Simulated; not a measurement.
## Calculated field gradients at the nuclei for GePd

The cell is an entry of the Crystallography Open Database (COD) whose atoms were relaxed with PBE, the cell held.

```cif
data_GePd
_symmetry_space_group_name_H-M 'Pnma'
_symmetry_Int_Tables_number 62
_cell_length_a 5.7820
_cell_length_b 3.4810
_cell_length_c 6.2590
_cell_angle_alpha 90.000
_cell_angle_beta 90.000
_cell_angle_gamma 90.000
loop_
_atom_site_label
_atom_site_type_symbol
_atom_site_symmetry_multiplicity
_atom_site_Wyckoff_symbol
_atom_site_fract_x
_atom_site_fract_y
_atom_site_fract_z
Ge Ge 4 c 0.8171 0.7500 0.5754
Pd Pd 4 c 0.9935 0.7500 0.1886
```

One atom of each set is listed.

The numbers come from a DFT calculation (r2SCAN, plane waves and PAW, scalar-relativistic, 500 eV cutoff, Γ-centred 8×13×8 k-points, Fermi–Dirac smearing 0.05 eV).

Conventions: |V_zz| ≥ |V_yy| ≥ |V_xx|, η = (V_xx − V_yy)/V_zz, C_Q = eQV_zz/h.

73Ge: I = 9/2, Q = -196.0 mb; Pd-105: I = 5/2, Q = 660.0 mb. Q values from Pyykkö, Mol. Phys. 116, 1328 (2018).

```csv
site,atoms,first shell,V_zz (10²¹ V/m²),η,C_Q (MHz)
Ge,4,"6 Pd at 2.50–2.63 Å, 2 Ge at 2.90 Å",-6.35,0.16,30.1
Pd,4,"6 Ge at 2.50–2.63 Å, 4 Pd at 2.93–2.99 Å",2.30,0.67,36.7
```

With no gap above 0.1 eV, as in a metal, the gradients can converge slowly in k. Without spin–orbit coupling (the program notes it for Pd) the gradients can shift by some per cent, and by up to a factor of two, as the program warns. With these PAW files V_zz is typically within 2 to 3 % of all-electron values, but misses above 10 % occur on Pd.

Hardware: 1 thread of Intel Xeon Platinum 8488C (Sapphire Rapids) (x86_64; 16 cores open to the job, memory cap 3.0 GiB, no GPU), a shared host with a load of 0.3 a core. Wall time 3.2 min, CPU time 3 min, peak memory 1.6 GiB.
